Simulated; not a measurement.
# SiC (Moissanite 3C) (F-43m): settings compared

Aim: see how the results for SiC (Moissanite 3C) move with the level of theory and the settings. Levels: PBE, PBE+D3(BJ), PBE+D4. Tasks: single point, relaxation of cell and atoms.

All numbers are computed with an electronic-structure code; they aren't measurements. Logs are shortened: lines on timing, memory, paths and dates and some standing lists are left out, and cuts for length are marked.

**Measured values to compare with.**

“Insight into the structural, elastic and electronic properties of a new orthorhombic 6O-SiC polytype”, 2020, pmc:7200658 quotes, for a bulk crystal of SiC: band gap 2.4 eV (indirect).

The runs below are set against these values where they give the same quantity.

## 1. The crystal as given

It takes space group F-43m (No. 216, cubic). Conventional cell: a = 4.358 Å, b = 4.358 Å, c = 4.358 Å, α = 90.00°, β = 90.00°, γ = 90.00°. Si (site symmetry -43m) is surrounded by 4 C at 1.89 Å. C (site symmetry -43m) has 4 Si at 1.89 Å as nearest neighbours.

## 2. Single point, PBE

The input, input.yaml:

```yaml
crystal:
  lattice:
    - [0.0, 2.179, 2.179]
    - [2.179, 0.0, 2.179]
    - [2.179, 2.179, 0.0]
  atoms:
    - { symbol: Si, position: [0.0, 0.0, 0.0] }
    - { symbol: C, position: [0.75, 0.75, 0.75] }
hamiltonian:
  xc: pbe
  pseudopotentials: { kind: paw }
kpoints:
  mp_grid: { grid: [10, 10, 10] }
scf:
  occupations: { method: gaussian, width: 0.028 }
output:
  forces: true
  stress: true
  eigenvalues: true
```

Potentials or basis: built-in PAW.

On the command line:

```
> dft run input.yaml --threads 2 --pin off --max-ram 5632MiB --backend cpu --events-out ev --progress --plain --runs-dir out
```

What it wrote:

```text
Warning: RAYON_NUM_THREADS=2 ignored (pool sized by the plan → 2); use --threads N
Engine: dft, x86_64-unknown-linux-gnu
Pseudopotentials: kind: paw
Pseudopotential: Si, paw, valence charge 4, recommended cutoff 420 eV (normal), Si.paw
Pseudopotential: C, paw, valence charge 4, recommended cutoff 420 eV (normal), C.paw
Functional definition: PBE
  parameter kappa = 0.804
  parameter beta = 0.06672455060314922
  exchange = pbe_x(kappa = kappa, mu = beta*pi^2/3)
  correlation = pbe_c(beta = beta)
Crystal: 2 atoms, lattice volume = 20.692 Å³
Basis set: ecut = 420 eV, 411 PW (Γ), exchange–correlation on 48×48×48 points (8 copies of the dense FFT grid, shifted against one another)
Bands: 8, of which v1, the nominal top of the filled ones, is band 4 counted from 1 (3 counted from 0)
Symmetry: 24 space group operations
Space group: F-43m (ITA 216), of the structure as read, at distance tolerance 2.7e-5 Å
k-points: 47 of 1000 (time reversal used)
Non-local potential: Si, projectors of the file, l = 0: 2, l = 1: 2, l = 2: 2
Non-local potential: C, projectors of the file, l = 0: 2, l = 1: 2, l = 2: 1
PAW form: soft (Blöchl's): semilocal exchange-correlation on the pseudo side does not see the compensation charge
PAW one-centre angular grid: Si, 110 points (default); XC on 64 Gauss nodes
PAW one-centre angular grid: C, 110 points (default); XC on 64 Gauss nodes
Initial density: superposition of atomic densities (neutral atoms: chi_scale 0, normalization atom), corrected by the library's trained network
Initial wavefunctions: pseudopotential atomic-orbital guess
Functional: x = pbe(κ = 0.804, μ = 0.2195149727645171), c = pbe(β = 0.06672455060314922)
SCF iter   1: F=—  HF=-887.156997 eV  |F-HF|=—  |Δ(HF+E_count)|=         —  Δρ=2.27e-3  dr2=1.09e-3  ethr=1.77e-3  ⟨swp⟩=5.9  Hψ=3087  notcnv=0
preconditioner: auto → none  [insulator: Δε(μ)=1.336 eV  Ē_g=14.040 eV  σ=0.028 eV  W_gap=1.00  n_scr=0 (ndim 8)  ℏωp=23.1 eV  f_vac=0.000  D(μ)=0.00/eV (n_scr^D=0)  ε∞_Penn≈3.7]
SCF iter   2: F=—  HF=-887.156951 eV  |F-HF|=—  |Δ(HF+E_count)|=   4.62e-5  Δρ=8.48e-4  dr2=9.39e-5  ethr=1.36e-5  ⟨swp⟩=2.4  Hψ=951  notcnv=0
SCF iter   3: F=—  HF=-887.156961 eV  |F-HF|=—  |Δ(HF+E_count)|=   9.94e-6  Δρ=3.61e-4  dr2=6.59e-6  ethr=1.17e-6  ⟨swp⟩=2.6  Hψ=556  notcnv=0
SCF iter   4: F=—  HF=-887.156988 eV  |F-HF|=—  |Δ(HF+E_count)|=   2.66e-5  Δρ=4.21e-5  dr2=3.27e-7  ethr=8.24e-8  ⟨swp⟩=2.1  Hψ=550  notcnv=0
iter 5 did not close the SCF: its close was put off for the readings that it lacked (scf_convergence_deferred on its scf_iter line)
SCF iter   5: F=-887.156988 eV  HF=-887.156988 eV  |F-HF|=1.66e-9  |Δ(HF+E_count)|=   1.38e-7  Δρ=2.96e-6  dr2=8.49e-10  ethr=4.08e-9  ⟨swp⟩=2.2  Hψ=547  notcnv=0
SCF iter   6: F=-887.156988 eV  HF=-887.156988 eV  |F-HF|=3.47e-11  |Δ(HF+E_count)|=   1.92e-9  Δρ=3.50e-7  dr2=1.22e-11  ethr=1.06e-11  ⟨swp⟩=1.6  Hψ=1133  notcnv=0
SCF 1 converged in 6 iterations: F = -887.156988 eV  dr2 = 1.22e-11
SCF converged after 6 iterations
Free energy (F): -887.156988 eV
Harris-Foulkes:  -887.156988 eV  (|F-HF|=3.47e-11)
Internal energy: -887.156988 eV  (E = F + TS)
E sigma→0 (E₀):  -887.156988 eV
Fermi energy:    10.159343 eV
--- Per-component energies (eV) ---
  E_band       = 28.694760
  E_kinetic    = 135.723463
  E_local      = -104.408723  (includes V_loc(G=0)·N_el)
  E_nonlocal   = 51.849445
  E_hartree    = 32.057426
  E_xc         = -105.503257
  E_vxc        = -109.369885  (∫ρ·V_xc dr)
  E_paw        = -612.091573  (= ΣΔE_a)
  E_vpaw       = -9.214388  (= ΣTr[D̂ρ^β])
  E_aug_tail   = 0.000011  (compensation charges beyond the density's cutoff)
  E_ewald      = -284.783780
  E_smearing   = -0.000000  (= −TS)
  E_closure    = 0.000000  (closes the sum)
  Σ components = -887.156988   (vs F -887.156988, Δ=0.00e0)
--- Forces (eV/Å), atoms counted from 1 ---
  atom   1  Si    -0.00000000     0.00000000     0.00000000
  atom   2  C      0.00000000    -0.00000000    -0.00000000
  max |Σ_I F_I| component: 6.94e-17 eV/Å
--- Stress (GPa, compression-positive) ---
        3.270193       0.000000      -0.000000
       -0.000000       3.270193       0.000000
       -0.000000       0.000000       3.270193
  P = ⅓ Tr σ = 3.2702 GPa (32.702 kbar)
--- Band table (eV; the first three rows and the last of 47) ---
  k-point 0: bands = ["-5.9243", "9.4796", "9.4796", "9.4796", "15.6933", "16.7893", "16.7893", "16.7893"]
  k-point 1: bands = ["-5.7288", "8.4712", "9.3460", "9.3460", "15.9607", "17.0320", "17.0320", "17.0581"]
  k-point 2: bands = ["-5.1514", "6.3515", "9.0392", "9.0392", "15.6774", "17.3902", "17.3902", "18.2526"]
  k-point 46: bands = ["-0.6988", "2.3441", "4.6856", "4.9084", "14.1642", "17.5362", "19.5053", "20.6798"]
```

Run time: 0.91 s. Hardware: 2 threads of Intel Xeon at 2.70GHz, shared host; peak memory 0.3 GiB.

What came out:

```
Free energy            : -887.1570 eV
Pressure               : 3.3 GPa
Band gap on the k mesh : 1.36 eV, indirect (least direct gap 4.55 eV)
```

Levels at points of the mesh, in eV from the valence-band top:
| k point | band 1 | band 2 | band 3 | band 4 | band 5 | band 6 | band 7 | band 8 |
| --- | --- | --- | --- | --- | --- | --- | --- | --- |
| (0.00, 0.00, 0.00) | -15.40 | 0.00 | 0.00 | 0.00 | 6.21 | 7.31 | 7.31 | 7.31 |
| (0.00, 0.00, -0.50) | -11.84 | -8.53 | -1.05 | -1.05 | 5.43 | 7.23 | 7.23 | 10.04 |
| (0.00, -0.50, -0.50) | -10.38 | -7.80 | -3.19 | -3.19 | 1.36 | 4.33 | 14.02 | 14.02 |

## 3. Relaxation of cell and atoms, PBE+D3(BJ)

Changes to input.yaml since step 2:

```diff
@@ -11,2 +11,3 @@
   pseudopotentials: { kind: paw }
+  dispersion: d3bj
 kpoints:
@@ -14,3 +15,3 @@
 scf:
-  occupations: { method: gaussian, width: 0.028 }
+  occupations: { method: fermi_dirac, width: 0.05 }
 output:
@@ -18,2 +19,5 @@
   stress: true
-  eigenvalues: true
+relax:
+  f_tol: 0.01
+  max_steps: 40
+  cell: { stress_tol: 0.05 }
```

Potentials or basis: built-in PAW.

On the command line:

```
> dft run input.yaml --threads 2 --pin off --max-ram 5632MiB --backend cpu --events-out ev --progress --plain --runs-dir out
```

Run time: 3.4 s. Hardware: 2 threads of Intel Xeon at 2.70GHz, shared host; peak memory 0.31 GiB.

The run converged. Its results:

```
Free energy                            : -887.7598 eV
Relaxed volume                         : 10.28 Å³/atom
Relaxed cell                           : a = 3.075 Å, b = 3.075 Å, c = 3.075 Å, α = 60.00°, β = 60.00°, γ = 60.00°
Space group after relaxing (to 0.05 Å) : F-43m (No. 216)
Energy gained by relaxing              : 0.3 meV/atom
Ionic steps                            : 4
Pressure after relaxing                : 0.0 GPa
Band gap on the k mesh                 : 1.35 eV
```

Step by step:
```csv
step,energy change (eV),largest force (eV/Å),volume (Å³)
1,0.0000,0.0000,20.69
2,-0.0006,0.0000,20.62
3,-0.0008,0.0000,20.56
4,-0.0005,0.0000,20.56
```

Final structure:
```
Si C
1.0
     0.00000    2.17441    2.17441
     2.17441    0.00000    2.17441
     2.17441    2.17441    0.00000
Si C
1 1
Cartesian
  0.0000 0.0000 0.0000
  3.2616 3.2616 3.2616
```

Caveat: the plane-wave basis is chosen anew once the cell has moved, so the energies of steps on either side of that aren't comparable. A k mesh can miss the band edges.

## 4. Relaxation of cell and atoms, PBE+D4

Changes to input.yaml since step 3:

```diff
@@ -11,3 +11,3 @@
   pseudopotentials: { kind: paw }
-  dispersion: d3bj
+  dispersion: d4
 kpoints:
```

On the command line:

```
> dft run input.yaml --threads 2 --pin off --max-ram 5632MiB --backend cpu --events-out ev --progress --plain --runs-dir out
```

It took 4.8 s on 2 threads of Intel Xeon at 2.70GHz, shared host; peak memory 0.31 GiB.

Results (log left out):

- Free energy: -887.8159 eV
- Relaxed volume: 10.30 Å³/atom
- Relaxed cell: a = 3.077 Å, b = 3.077 Å, c = 3.077 Å, α = 60.00°, β = 60.00°, γ = 60.00°
- Space group after relaxing (to 0.05 Å): F-43m (No. 216)
- Energy gained by relaxing: 0.1 meV/atom
- Ionic steps: 4
- Pressure after relaxing: 0.0 GPa
- Band gap on the k mesh: 1.36 eV

The path:
```csv
step,energy change (eV),largest force (eV/Å),volume (Å³)
1,0.0000,0.0000,20.69
2,-0.0003,0.0000,20.65
3,-0.0004,0.0000,20.60
4,-0.0002,0.0000,20.60
```

Final structure:
```
Si C
1.0
     0.00000    2.17588    2.17588
     2.17588    0.00000    2.17588
     2.17588    2.17588    0.00000
Si C
1 1
Direct
  0.00000 0.00000 0.00000
  0.75000 0.75000 0.75000
```

Caveat: the plane-wave basis is chosen anew once the cell has moved, so the energies of steps on either side of that aren't comparable.

## 5. Summary

| task | level | cell | smearing | gap on the mesh (eV) | pressure (GPa) | relaxed volume (Å³/atom) |
| --- | --- | --- | --- | --- | --- | --- |
| single point | PBE | as given | gaussian 0.028 eV | 1.36 | 3.3 | - |
| relaxation of cell and atoms | PBE+D3(BJ) | relaxed | fermi-dirac 0.05 eV | 1.35 | 0.0 | 10.28 |
| relaxation of cell and atoms | PBE+D4 | relaxed | fermi-dirac 0.05 eV | 1.36 | 0.0 | 10.30 |

Alike in all rows: potentials or basis built-in PAW; no spin polarisation; k mesh 10 × 10 × 10; cutoff (eV) 420.

Caveats: the plane-wave basis is chosen anew once the cell has moved, so the energies of steps on either side of that aren't comparable (some runs).

Total energies depend on the potentials used, so only differences within one code and one set of settings carry meaning.

## 6. Against experiment

Step 2. Against the measured gap of SiC, 2.4 eV (indirect; quoted in “Insight into the structural, elastic and electronic properties of a new orthorhombic 6O-SiC polytype”, 2020, pmc:7200658), the calculated 1.36 eV is off by -1.04 eV. The value is that of PBE on a finite k mesh, which can miss the band edges, without temperature or zero-point motion. Semilocal functionals fall short of measured gaps as a rule.
